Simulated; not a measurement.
**CdHgTe2: how settings move the results**

Aim, for CdHgTe2: test the mixing step.

Method: DFT PBE, scalar-relativistic, plane waves, PAW.

3 further runs of the same task are left out: 2 that didn't finish, 1 set aside as unsound or not needed.

**1. The starting structure**

It takes space group R3m (No. 160, trigonal). Conventional cell: a = 4.647 Å, b = 4.647 Å, c = 22.750 Å, α = 90.00°, β = 90.00°, γ = 120.00°. Around Cd (site symmetry 3m) lie 4 Te at 2.84 Å. Around Hg (site symmetry 3m) lie 4 Te at 2.85 Å. Te (site symmetry 3m) is surrounded by 1 Cd at 2.84 Å and 3 Hg at 2.85 Å. Around Te (site symmetry 3m) lie 3 Cd at 2.84 Å and 1 Hg at 2.85 Å.

As a file:

```
Cd Hg Te
1.0
     2.32363    1.34155    7.58335
    -2.32363    1.34155    7.58335
     0.00000   -2.68310    7.58335
Cd Hg Te
1 1 2
Direct
  0.99983 0.99983 0.99983
  0.50001 0.50001 0.50001
  0.12482 0.12482 0.12482
  0.62535 0.62535 0.62535
```

Source of the structure: the Materials Project (structure only). It is taken as it stands there.

**2. The base run, which the others are set against**

input.yaml reads:

```yaml
crystal:
  lattice:
    - [2.3236307016, 1.341548811, 7.5833531998]
    - [-2.3236307016, 1.341548811, 7.5833531998]
    - [0.0, -2.6830976221, 7.5833531998]
  atoms:
    - { symbol: Cd, position: [0.99982653, 0.99982653, 0.99982653] }
    - { symbol: Hg, position: [0.50000908, 0.50000908, 0.50000908] }
    - { symbol: Te, position: [0.12481884, 0.12481884, 0.12481884] }
    - { symbol: Te, position: [0.62534555, 0.62534555, 0.62534555] }
basis:
  ecutwfc: 420
kpoints:
  mp_grid: { grid: [12, 12, 12] }
hamiltonian:
  xc: pbe
scf:
  occupations: { method: gaussian, width: 0.1 }
output:
  forces: true
  stress: true
  eigenvalues: true
  populations: true
  write_density: true
  write_potential: true
  elf: true
  volumetric_format: npy
```

Its results, from an earlier run: -9007.2659 eV/atom at zero smearing, pressure 1.09 GPa, largest force 0.023 eV/Å, no gap on the mesh, in 7 SCF cycles and 89 s.

**3. Mixing step set to 0.02**

Edit input.yaml of step 2 so:

```diff
@@ -18,2 +18,6 @@
   occupations: { method: gaussian, width: 0.1 }
+  mixing: { beta: 0.02 }
+  max_iter: 120
+  lower_state_search: "off"
+  initial_density: { chi_scale: 0, normalization: atom }
 output:
@@ -22,6 +26 @@
   eigenvalues: true
-  populations: true
-  write_density: true
-  write_potential: true
-  elf: true
-  volumetric_format: npy
```

Started as:

```
dft run input.yaml --threads 1 --pin off --max-ram 2560MiB --backend cpu --events-out ev --progress --plain --runs-dir out
```

Output, shortened:

```text
Warning: RAYON_NUM_THREADS=1 ignored (pool sized by the plan → 1); use --threads N
[...]
Pseudopotentials: kind: paw
Pseudopotential: Cd, paw, valence charge 20, recommended cutoff 420 eV (normal), Cd.paw
Pseudopotential: Hg, paw, valence charge 20, recommended cutoff 420 eV (normal), Hg.paw
Pseudopotential: Te, paw, valence charge 16, recommended cutoff 420 eV (normal), Te.paw
Functional definition: PBE
[...]
Crystal: 4 atoms, lattice volume = 141.836 Å³
Basis set: ecut = 420 eV, 2791 PW (Γ), FFT grids on a1−a3, a2−a3, a3, exchange–correlation on 64×64×108 points (8 copies of the dense FFT grid, shifted against one another)
Bands: 44, of which v1, the nominal top of the filled ones, is band 36 counted from 1 (35 counted from 0)
Symmetry: 6 space group operations
Space group: R3m (ITA 160), of the structure as read, at distance tolerance 5.2e-5 Å
k-points: 189 of 1728 (time reversal used)
[...]
SCF iter   1: F=—  HF=-36029.502559 eV  |F-HF|=—  |Δ(HF+E_count)|=         —  Δρ=2.41e-2  dr2=1.52e0  ethr=3.10e-3  ⟨swp⟩=7.9  Hψ=33936  notcnv=0  defer=11
[...]
SCF iter  10: F=-36029.063554 eV  HF=-36029.063554 eV  |F-HF|=1.94e-8  |Δ(HF+E_count)|=   4.23e-7  Δρ=1.96e-6  dr2=8.04e-9  ethr=1.39e-10  ⟨swp⟩=9.9  Hψ=34122  notcnv=0
[...]
SCF converged after 10 iterations
Free energy (F): -36029.063554 eV
[...]
E sigma→0 (E₀):  -36029.063463 eV
Entropy (-TS):   -0.000182 eV (-0.045 meV/atom)
Fermi energy:    7.533817 eV
[...]
--- Forces (eV/Å), atoms counted from 1 ---
  atom   1  Cd     0.00000000     0.00000000    -0.00774071
  atom   2  Hg     0.00000000     0.00000000    -0.00034024
  atom   3  Te     0.00000000     0.00000000    -0.01455133
  atom   4  Te     0.00000000    -0.00000000     0.02262966
[...]
--- Stress (GPa, compression-positive) ---
        1.098087       0.000000      -0.000000
        0.000000       1.098087       0.000000
       -0.000000       0.000000       1.071589
  P = ⅓ Tr σ = 1.0893 GPa (10.893 kbar)
--- Band table (eV; the first three rows and the last of 189) ---
[...]
```

Wall time 72 s (1 thread of Intel Xeon Platinum 8488C (Sapphire Rapids), shared host); peak memory 1 GiB.

Read-out: -9007.2659 eV/atom at zero smearing, pressure 1.09 GPa, largest force 0.023 eV/Å and no gap on the mesh.

**4. Mixing step: 0.05**

Edit input.yaml of step 3 so:

```diff
@@ -18,3 +18,3 @@
   occupations: { method: gaussian, width: 0.1 }
-  mixing: { beta: 0.02 }
+  mixing: { beta: 0.05 }
   max_iter: 120
```

Started as:

```
dft run input.yaml --threads 1 --pin off --max-ram 2560MiB --backend cpu --events-out ev --progress --plain --runs-dir out
```

Output, shortened:

```text
Warning: RAYON_NUM_THREADS=1 ignored (pool sized by the plan → 1); use --threads N
[...]
[... 5 set-up lines as earlier in the session ...]
[...]
Crystal: 4 atoms, lattice volume = 141.836 Å³
Basis set: ecut = 420 eV, 2791 PW (Γ), FFT grids on a1−a3, a2−a3, a3, exchange–correlation on 64×64×108 points (8 copies of the dense FFT grid, shifted against one another)
Bands: 44, of which v1, the nominal top of the filled ones, is band 36 counted from 1 (35 counted from 0)
[... 2 set-up lines as earlier in the session ...]
k-points: 189 of 1728 (time reversal used)
[...]
SCF iter   1: F=—  HF=-36029.502559 eV  |F-HF|=—  |Δ(HF+E_count)|=         —  Δρ=2.41e-2  dr2=1.52e0  ethr=3.10e-3  ⟨swp⟩=7.9  Hψ=33936  notcnv=0  defer=11
[...]
SCF iter  10: F=-36029.063554 eV  HF=-36029.063554 eV  |F-HF|=9.35e-9  |Δ(HF+E_count)|=   1.86e-7  Δρ=1.52e-6  dr2=4.41e-9  ethr=1.39e-10  ⟨swp⟩=5.9  Hψ=29478  notcnv=0
[...]
SCF converged after 10 iterations
Free energy (F): -36029.063554 eV
[...]
E sigma→0 (E₀):  -36029.063463 eV
Entropy (-TS):   -0.000182 eV (-0.045 meV/atom)
Fermi energy:    7.533813 eV
[...]
--- Forces (eV/Å), atoms counted from 1 ---
  atom   1  Cd     0.00000000     0.00000000    -0.00774230
  atom   2  Hg     0.00000000     0.00000000    -0.00033767
  atom   3  Te     0.00000000     0.00000000    -0.01455007
  atom   4  Te     0.00000000    -0.00000000     0.02262659
[...]
--- Stress (GPa, compression-positive) ---
        1.098092       0.000000      -0.000000
        0.000000       1.098092       0.000000
       -0.000000       0.000000       1.071589
  P = ⅓ Tr σ = 1.0893 GPa (10.893 kbar)
--- Band table (eV; the first three rows and the last of 189) ---
[...]
```

It took 78 s on 1 thread of Intel Xeon Platinum 8488C (Sapphire Rapids), shared host; peak memory 1 GiB.

This run gives -9007.2659 eV/atom at zero smearing, pressure 1.09 GPa, largest force 0.023 eV/Å and no gap on the mesh.

**5. Mixing step: 0.1**

Edit input.yaml of step 4 so:

```diff
@@ -18,3 +18,3 @@
   occupations: { method: gaussian, width: 0.1 }
-  mixing: { beta: 0.05 }
+  mixing: { beta: 0.1 }
   max_iter: 120
```

Started as:

```
dft run input.yaml --threads 1 --pin off --max-ram 2560MiB --backend cpu --events-out ev --progress --plain --runs-dir out
```

Output, shortened:

```text
Warning: RAYON_NUM_THREADS=1 ignored (pool sized by the plan → 1); use --threads N
[...]
[... 5 set-up lines as earlier in the session ...]
[...]
Crystal: 4 atoms, lattice volume = 141.836 Å³
Basis set: ecut = 420 eV, 2791 PW (Γ), FFT grids on a1−a3, a2−a3, a3, exchange–correlation on 64×64×108 points (8 copies of the dense FFT grid, shifted against one another)
Bands: 44, of which v1, the nominal top of the filled ones, is band 36 counted from 1 (35 counted from 0)
[... 2 set-up lines as earlier in the session ...]
k-points: 189 of 1728 (time reversal used)
[...]
SCF iter   1: F=—  HF=-36029.502559 eV  |F-HF|=—  |Δ(HF+E_count)|=         —  Δρ=2.41e-2  dr2=1.52e0  ethr=3.10e-3  ⟨swp⟩=7.9  Hψ=33936  notcnv=0  defer=11
[...]
SCF iter   9: F=-36029.063554 eV  HF=-36029.063554 eV  |F-HF|=1.17e-7  |Δ(HF+E_count)|=   1.23e-6  Δρ=8.35e-6  dr2=9.42e-8  ethr=1.39e-10  ⟨swp⟩=7.9  Hψ=37488  notcnv=0
[...]
SCF converged after 9 iterations
Free energy (F): -36029.063554 eV
[...]
E sigma→0 (E₀):  -36029.063463 eV
Entropy (-TS):   -0.000182 eV (-0.045 meV/atom)
Fermi energy:    7.533747 eV
[...]
--- Forces (eV/Å), atoms counted from 1 ---
  atom   1  Cd     0.00000000     0.00000000    -0.00776499
  atom   2  Hg     0.00000000     0.00000000    -0.00030407
  atom   3  Te     0.00000000     0.00000000    -0.01455987
  atom   4  Te     0.00000000    -0.00000000     0.02262552
[...]
--- Stress (GPa, compression-positive) ---
        1.098191       0.000000      -0.000000
        0.000000       1.098191       0.000000
       -0.000000       0.000000       1.071650
  P = ⅓ Tr σ = 1.0893 GPa (10.893 kbar)
--- Band table (eV; the first three rows and the last of 189) ---
[...]
```

It took 74 s on 1 thread of Intel Xeon Platinum 8488C (Sapphire Rapids), shared host; peak memory 0.98 GiB.

Read-out: -9007.2659 eV/atom at zero smearing, pressure 1.09 GPa, largest force 0.023 eV/Å and no gap on the mesh.

**6. Mixing step set to 0.4**

Edit input.yaml of step 5 so:

```diff
@@ -18,3 +18,3 @@
   occupations: { method: gaussian, width: 0.1 }
-  mixing: { beta: 0.1 }
+  mixing: { beta: 0.4 }
   max_iter: 120
```

Started as:

```
dft run input.yaml --threads 1 --pin off --max-ram 2560MiB --backend cpu --events-out ev --progress --plain --runs-dir out
```

Output, shortened:

```text
Warning: RAYON_NUM_THREADS=1 ignored (pool sized by the plan → 1); use --threads N
[...]
[... 5 set-up lines as earlier in the session ...]
[...]
Crystal: 4 atoms, lattice volume = 141.836 Å³
Basis set: ecut = 420 eV, 2791 PW (Γ), FFT grids on a1−a3, a2−a3, a3, exchange–correlation on 64×64×108 points (8 copies of the dense FFT grid, shifted against one another)
Bands: 44, of which v1, the nominal top of the filled ones, is band 36 counted from 1 (35 counted from 0)
[... 2 set-up lines as earlier in the session ...]
k-points: 189 of 1728 (time reversal used)
[...]
SCF iter   1: F=—  HF=-36029.502559 eV  |F-HF|=—  |Δ(HF+E_count)|=         —  Δρ=2.41e-2  dr2=1.52e0  ethr=3.10e-3  ⟨swp⟩=7.9  Hψ=33936  notcnv=0  defer=11
[...]
SCF iter   9: F=-36029.063554 eV  HF=-36029.063554 eV  |F-HF|=2.48e-8  |Δ(HF+E_count)|=   3.32e-7  Δρ=2.31e-6  dr2=9.88e-9  ethr=1.39e-10  ⟨swp⟩=9.8  Hψ=34154  notcnv=0
[...]
SCF converged after 9 iterations
Free energy (F): -36029.063554 eV
[...]
E sigma→0 (E₀):  -36029.063463 eV
Entropy (-TS):   -0.000182 eV (-0.045 meV/atom)
Fermi energy:    7.533801 eV
[...]
--- Forces (eV/Å), atoms counted from 1 ---
  atom   1  Cd     0.00000000     0.00000000    -0.00774613
  atom   2  Hg     0.00000000     0.00000000    -0.00033334
  atom   3  Te     0.00000000     0.00000000    -0.01455450
  atom   4  Te     0.00000000    -0.00000000     0.02262845
[...]
--- Stress (GPa, compression-positive) ---
        1.098120       0.000000      -0.000000
        0.000000       1.098120       0.000000
       -0.000000       0.000000       1.071608
  P = ⅓ Tr σ = 1.0893 GPa (10.893 kbar)
--- Band table (eV; the first three rows and the last of 189) ---
[...]
```

It took 64 s on 1 thread of Intel Xeon Platinum 8488C (Sapphire Rapids), shared host; peak memory 1 GiB.

This run gives -9007.2659 eV/atom at zero smearing, pressure 1.09 GPa, largest force 0.023 eV/Å and no gap on the mesh.

**7. Mixing step: 0.6**

Edit input.yaml of step 6 so:

```diff
@@ -18,3 +18,3 @@
   occupations: { method: gaussian, width: 0.1 }
-  mixing: { beta: 0.4 }
+  mixing: { beta: 0.6 }
   max_iter: 120
```

Started as:

```
dft run input.yaml --threads 1 --pin off --max-ram 2560MiB --backend cpu --events-out ev --progress --plain --runs-dir out
```

Output, shortened:

```text
Warning: RAYON_NUM_THREADS=1 ignored (pool sized by the plan → 1); use --threads N
[...]
[... 5 set-up lines as earlier in the session ...]
[...]
Crystal: 4 atoms, lattice volume = 141.836 Å³
Basis set: ecut = 420 eV, 2791 PW (Γ), FFT grids on a1−a3, a2−a3, a3, exchange–correlation on 64×64×108 points (8 copies of the dense FFT grid, shifted against one another)
Bands: 44, of which v1, the nominal top of the filled ones, is band 36 counted from 1 (35 counted from 0)
[... 2 set-up lines as earlier in the session ...]
k-points: 189 of 1728 (time reversal used)
[...]
SCF iter   1: F=—  HF=-36029.502559 eV  |F-HF|=—  |Δ(HF+E_count)|=         —  Δρ=2.41e-2  dr2=1.52e0  ethr=3.10e-3  ⟨swp⟩=7.9  Hψ=33936  notcnv=0  defer=11
[...]
SCF iter   9: F=-36029.063554 eV  HF=-36029.063554 eV  |F-HF|=1.55e-8  |Δ(HF+E_count)|=   1.60e-7  Δρ=2.35e-6  dr2=9.36e-9  ethr=1.39e-10  ⟨swp⟩=10.0  Hψ=33138  notcnv=0
[...]
SCF converged after 9 iterations
Free energy (F): -36029.063554 eV
[...]
E sigma→0 (E₀):  -36029.063463 eV
Entropy (-TS):   -0.000182 eV (-0.045 meV/atom)
Fermi energy:    7.533804 eV
[...]
--- Forces (eV/Å), atoms counted from 1 ---
  atom   1  Cd     0.00000000     0.00000000    -0.00774359
  atom   2  Hg     0.00000000     0.00000000    -0.00033533
  atom   3  Te     0.00000000     0.00000000    -0.01455051
  atom   4  Te     0.00000000    -0.00000000     0.02262597
[...]
--- Stress (GPa, compression-positive) ---
        1.098113       0.000000      -0.000000
        0.000000       1.098113       0.000000
       -0.000000       0.000000       1.071602
  P = ⅓ Tr σ = 1.0893 GPa (10.893 kbar)
--- Band table (eV; the first three rows and the last of 189) ---
[...]
```

Run time: 69 s. Hardware: 1 thread of Intel Xeon Platinum 8488C (Sapphire Rapids), shared host; peak memory 1 GiB.

This run gives -9007.2659 eV/atom at zero smearing, pressure 1.09 GPa, largest force 0.023 eV/Å and no gap on the mesh.

**8. What the mixing step changes**

All start from plain superposed atomic densities.

```tsv
mixing step	converged	SCF cycles	energy above the lowest (meV/atom)	CPU time
0.02	yes	10	0.00	72 s
0.05	yes	10	0.00	78 s
0.1	yes	9	0.00	74 s
0.4	yes	9	0.00	64 s
0.6	yes	9	0.00	69 s
```

The times were taken beside other jobs on the same host; read them as orders of magnitude.

Residual dr2 (eV) at cycles 1, 3, 5 and 9:

```tsv
mixing step	1	3	5	9
0.02	1.5e+00	1.4e-01	1.2e-03	2.4e-07
0.05	1.5e+00	4.5e-02	5.0e-04	1.0e-07
0.1	1.5e+00	2.8e-02	4.2e-04	9.4e-08
0.4	1.5e+00	1.4e-02	1.7e-04	9.9e-09
0.6	1.5e+00	1.2e-02	8.0e-05	9.4e-09
```

**9. Summary of results**

| quantity | value |
| --- | --- |
| fewest cycles, mixing step | 9 with 0.1, 0.4 and 0.6 |

**Reading.** Cycles by mixing step: 9 for 0.1, 0.4 and 0.6, up to 10 for 0.02 and 0.05. A difference of one cycle can be an accident of the threshold. The converged energies agree, as they must where the state is the same. The default mixer learns its step from the history of residuals, so the typed step mostly sets the first cycles. The runs treat Hg, Te without spin-orbit coupling.
